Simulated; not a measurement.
input.yaml

```yaml
crystal:
  lattice:
    - [3.3989061, 0.0, 0.0]
    - [0.0, 3.3989061, 0.0]
    - [0.0, 0.0, 3.3989061]
  atoms:
    - { symbol: Li, position: [0.5, 0.5, 0.5] }
    - { symbol: Pb, position: [0.0, 0.0, 0.0] }
basis:
  ecutwfc: 420
kpoints:
  mp_grid: { grid: [12, 12, 12] }
hamiltonian:
  xc: pbesol
scf:
  occupations: { method: gaussian, width: 0.1 }
output:
  forces: true
  stress: true
  eigenvalues: true
  populations: true
```

Run as
```bash
dft run input.yaml --threads 1 --pin off --max-ram 1331MiB --backend cpu --events-out ev --progress --plain --runs-dir out
```

These are results of DFT PBEsol, scalar-relativistic, plane waves, PAW, not measurements.

From the run's log, abridged (final results; tables in files aren't shown):

```
SCF 1 converged in 7 iterations: F = -11958.466384 eV  dr2 = 1.85e-8
SCF converged after 7 iterations
Free energy (F): -11958.466384 eV
Harris-Foulkes:  -11958.466384 eV  (|F-HF|=1.85e-8)
Internal energy: -11958.462494 eV  (E = F + TS)
E sigma→0 (E₀):  -11958.464439 eV
Entropy (-TS):   -0.003889 eV (-1.945 meV/atom)
Fermi energy:    9.667381 eV
--- Per-component energies (eV) ---
  E_band       = -119.759943
  E_kinetic    = 314.628701
  E_local      = -1163.719263  (includes V_loc(G=0)·N_el)
  E_nonlocal   = 318.420222
  E_hartree    = 454.436543
  E_xc         = -230.522454
  E_vxc        = -147.857624  (∫ρ·V_xc dr)
  E_paw        = -10276.988788  (= ΣΔE_a)
  E_vpaw       = -350.109839  (= ΣTr[D̂ρ^β])
  E_aug_tail   = 0.000070  (compensation charges beyond the density's cutoff)
  E_ewald      = -1374.779642
  E_core_change = 0.062117  (= ΣΔE_core)
  E_smearing   = -0.003889  (= −TS)
--- Forces (eV/Å), atoms counted from 1 ---
  atom   1  Li     0.00000000     0.00000000     0.00000000
  atom   2  Pb     0.00000000     0.00000000     0.00000000
--- Stress (GPa, compression-positive) ---
        4.558238       0.000000       0.000000
        0.000000       4.558238       0.000000
        0.000000       0.000000       4.558238
  P = ⅓ Tr σ = 4.5582 GPa (45.582 kbar)
--- Band table (eV; the first three rows and the last of 84) ---
  k-point 0: bands = ["-36.3782", "-7.3964", "-7.3964", "-7.0350", "-7.0350", "-7.0350", "-1.5619", "12.0066", "12.0066", "12.0066", "16.2036", "16.4026", "16.4026"]
  k-point 1: bands = ["-36.3781", "-7.3949", "-7.3759", "-7.0427", "-7.0427", "-7.0343", "-1.4837", "11.1652", "12.1160", "12.1160", "16.2508", "16.4586", "17.3180"]
  k-point 2: bands = ["-36.3777", "-7.3907", "-7.3202", "-7.0638", "-7.0638", "-7.0324", "-1.2517", "9.5899", "12.4385", "12.4385", "16.2587", "16.6264", "19.2050"]
  k-point 83: bands = ["-36.3718", "-7.2877", "-7.2877", "-7.2877", "-6.8610", "-6.8610", "4.2917", "8.8688", "8.8688", "8.8688", "12.1236", "12.1236", "12.1236"]
--- Löwdin populations: 2 sites ---
  site symbol q [e]
     0     Li      2.3128
     1     Pb     14.5916
  spilling = 0.005624 (of n_electrons = 17.000000)
```

The calculation finished and met its thresholds.

Spin–orbit coupling is left out, which can shift energies with elements as heavy as these.

Timing: the PBEsol single point behind this (2 atoms in its input) took 3.4 s of wall time on one thread (processor not recorded). The program was a development build.
